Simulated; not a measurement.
# Zr7N4O8, one structure, two calculations

Cell: a computed structure from the Materials Project (it need not be an observed phase).

```cif
data_structure
_symmetry_space_group_name_H-M 'P 1'
_symmetry_Int_Tables_number 1
_cell_length_a 6.2744
_cell_length_b 6.2964
_cell_length_c 6.3688
_cell_angle_alpha 99.716
_cell_angle_beta 99.261
_cell_angle_gamma 99.237
_cell_volume 240.17
loop_
_atom_site_label
_atom_site_type_symbol
_atom_site_fract_x
_atom_site_fract_y
_atom_site_fract_z
_atom_site_occupancy
Zr1 Zr 0.40029 0.70007 0.87038 1
Zr2 Zr 0.99545 0.00911 0.01323 1
Zr3 Zr 0.13407 0.59982 0.31783 1
Zr4 Zr 0.31148 0.12711 0.59230 1
Zr5 Zr 0.70473 0.86716 0.38294 1
Zr6 Zr 0.85747 0.38188 0.70337 1
Zr7 Zr 0.61560 0.29167 0.14352 1
N8 N 0.58029 0.17800 0.43510 1
N9 N 0.67090 0.93085 0.06289 1
N10 N 0.07397 0.92297 0.32467 1
N11 N 0.93802 0.33806 0.07070 1
O12 O 0.81752 0.56858 0.43218 1
O13 O 0.57450 0.43913 0.82417 1
O14 O 0.17215 0.41141 0.57330 1
O15 O 0.90961 0.05802 0.68188 1
O16 O 0.42473 0.58087 0.18225 1
O17 O 0.42658 0.80758 0.58022 1
O18 O 0.32294 0.09662 0.92312 1
O19 O 0.06959 0.69082 0.88604 1
```

Atoms are numbered from 1 in the order listed; like atoms form one site, named after its first atom.

First run. Level of theory: DFT, PBE, plane waves and PAW, scalar-relativistic, 420 eV cutoff, Γ-centred 4×4×4 k-points, Fermi–Dirac smearing 0.02 eV.

| site | atom | V_zz (10²¹ V/m²) | η |
| --- | --- | --- | --- |
| Zr1 | 1 | 8.81 | 0.64 |
| Zr3 | 3 | 8.55 | 0.60 |
| Zr4 | 4 | -4.60 | 0.97 |
| Zr5 | 5 | 7.88 | 0.75 |
| Zr7 | 7 | 4.95 | 0.90 |
| N8 | 8 | 1.28 | 0.16 |
| N10 | 10 | -1.71 | 0.92 |
| O12 | 12 | 1.84 | 0.89 |
| O13 | 13 | 2.07 | 0.56 |
| O14 | 14 | 1.77 | 0.49 |
| O15 | 15 | 1.26 | 0.51 |
| O16 | 16 | 1.98 | 0.92 |
| O18 | 18 | 1.71 | 0.65 |
| O19 | 19 | 1.78 | 0.68 |

Second run. The same atoms and settings, except that the functional is r2SCAN and the cutoff is 500 eV.

Question: Given the first result, estimate the second.

Answer: 

```json
{"site": "Zr1", "atom": "1", "V_zz": "9.04", "η": "0.61", "change of V_zz": "+0.23"}
{"site": "Zr3", "atom": "3", "V_zz": "8.63", "η": "0.58", "change of V_zz": "+0.08"}
{"site": "Zr4", "atom": "4", "V_zz": "4.92", "η": "0.92", "change of V_zz": "–"}
{"site": "Zr5", "atom": "5", "V_zz": "8.01", "η": "0.74", "change of V_zz": "+0.13"}
{"site": "Zr7", "atom": "7", "V_zz": "4.97", "η": "0.86", "change of V_zz": "+0.02"}
{"site": "N8", "atom": "8", "V_zz": "1.38", "η": "0.07", "change of V_zz": "+0.10"}
{"site": "N10", "atom": "10", "V_zz": "-1.75", "η": "0.88", "change of V_zz": "-0.04"}
{"site": "O12", "atom": "12", "V_zz": "1.98", "η": "0.86", "change of V_zz": "+0.14"}
{"site": "O13", "atom": "13", "V_zz": "2.19", "η": "0.63", "change of V_zz": "+0.12"}
{"site": "O14", "atom": "14", "V_zz": "1.90", "η": "0.48", "change of V_zz": "+0.13"}
{"site": "O15", "atom": "15", "V_zz": "1.43", "η": "0.43", "change of V_zz": "+0.17"}
{"site": "O16", "atom": "16", "V_zz": "2.08", "η": "0.89", "change of V_zz": "+0.10"}
{"site": "O18", "atom": "18", "V_zz": "1.87", "η": "0.62", "change of V_zz": "+0.16"}
{"site": "O19", "atom": "19", "V_zz": "1.94", "η": "0.64", "change of V_zz": "+0.16"}
```

The largest change of V_zz along a kept axis is on Zr1, from 8.81 to 9.04. The whole tensor moves most on Zr4, by 0.40 along its most changed direction. In per cent, |V_zz| changes by 0 to +3 on Zr, +2 to +8 on N, +5 to +14 on O (all sites that start above 0.5, bar those whose gradient vanishes or changes sign or whose main axis turns by over 40°). On Zr4 the largest principal value lies along another axis in the second run, so the two V_zz can't be compared directly. The table leaves out 5 of the 19 sites, with |V_zz| up to 12.87; their tensors move by 0.14 at most along any direction. The statements above cover all sites.

Without spin–orbit coupling (the program notes it for Zr) the gradients can shift by some per cent, and by up to a factor of two, as the program warns.
For the second run: At this cell the r2SCAN pressure is -7 GPa, so with r2SCAN the cell would shrink if it were relaxed. The entry's cell may itself be off.

Of two timed runs behind this (inputs of 19 atoms), the shorter took 97 s of wall time and the longer 2.6 min, on one thread of Intel Xeon Platinum 8375C (Ice Lake). Launch command: `dft run input.yaml --threads 1 --pin off --max-ram 2560MiB --backend cpu --events-out ev --progress --plain --runs-dir out`. The hosts were shared, so the times are rough. The program was a development build.
